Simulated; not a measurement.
# TiS: how the settings move a relaxation

Aim: see which settings change the result for TiS, by how much, and at what cost.

Computed with an electronic-structure code (reference: DFT, PBEsol, PAW with the program's default frozen-core files, scalar-relativistic; relaxation of cell and atoms, unless a step's input says otherwise).

### 1 The starting structure

Symmetry: P-6m2, No. 187, hexagonal system. The conventional cell has a = 3.267 Å, b = 3.267 Å, c = 3.217 Å, α = 90.00°, β = 90.00°, γ = 120.00°. Ti (site symmetry -6m2) has 6 S at 2.48 Å as nearest neighbours. S (site symmetry -6m2) has 6 Ti at 2.48 Å as nearest neighbours.

As a file:

```cif
data_structure
_symmetry_space_group_name_H-M 'P 1'
_symmetry_Int_Tables_number 1
_cell_length_a 3.2672
_cell_length_b 3.2672
_cell_length_c 3.2171
_cell_angle_alpha 90.000
_cell_angle_beta 90.000
_cell_angle_gamma 120.000
_cell_volume 29.74
loop_
_atom_site_label
_atom_site_type_symbol
_atom_site_fract_x
_atom_site_fract_y
_atom_site_fract_z
_atom_site_occupancy
Ti1 Ti 0.66667 0.33333 0.00000 1
S1 S 0.00000 0.00000 0.50000 1
```

### 2 The reference run

Input file input.yaml:

```yaml
crystal:
  lattice:
    - [3.26717078152, 0.0, 0.0]
    - [-1.63358539076, 2.8294528953, 0.0]
    - [0.0, 0.0, 3.21706211]
  atoms:
    - { symbol: Ti, position: [0.666666666667, 0.333333333333, 0.0] }
    - { symbol: S, position: [0.0, 0.0, 0.5] }
kpoints:
  mp_grid: { grid: [12, 12, 12] }
scf:
  occupations: { method: fermi_dirac, width: 0.1 }
hamiltonian:
  xc: pbesol
  pseudopotentials: { kind: paw }
relax:
  f_tol: 0.002
  max_steps: 80
  cell: {}
output:
  forces: true
  stress: true
```

Command:

```
$ dft run input.yaml --threads 1 --pin off --max-ram 3072MiB --backend cpu --events-out ev --progress --plain --runs-dir out
```

### 3 Changed: preconditioner ldos, xc revpbe, ecutwfc 450 eV

Changes to input.yaml since step 2:

```diff
@@ -12,4 +12,5 @@
   occupations: { method: fermi_dirac, width: 0.1 }
+  mixing: { preconditioner: ldos }
 hamiltonian:
-  xc: pbesol
+  xc: revpbe
   pseudopotentials: { kind: paw }
@@ -22 +23,3 @@
   stress: true
+basis:
+  ecutwfc: "450 eV"
```

Before running it: what results should come out? Wanted: for each run, ending; energy change; pressure; gap; force.

As calculated:

| run | ending | energy change | pressure (GPa) | gap (eV) | force (eV/Å) | cycles | time |
| --- | --- | --- | --- | --- | --- | --- | --- |
| reference | converged | - | 0.0 | 0.00 | 0.00 | 32 | 17 s |
| 1: preconditioner ldos, xc revpbe, ecutwfc 450 eV | converged | not comparable | 0.0 | 0.00 | 0.00 | 26 | 19 s |

A change of functional puts the total energy on another scale; the final volume goes from 28.63 to 30.31 Å³. The cutoff changed too. The reference leaves spin out although Ti can carry a moment, so its state need not be the lowest.

Of two timed runs behind this (inputs of 2 atoms), the shorter took 17 s of wall time and the longer 19 s, on one thread of Intel Xeon Platinum 8375C (Ice Lake). Of these: PBEsol relaxation, 17 s. The hosts were shared with other jobs. The program was a development build.
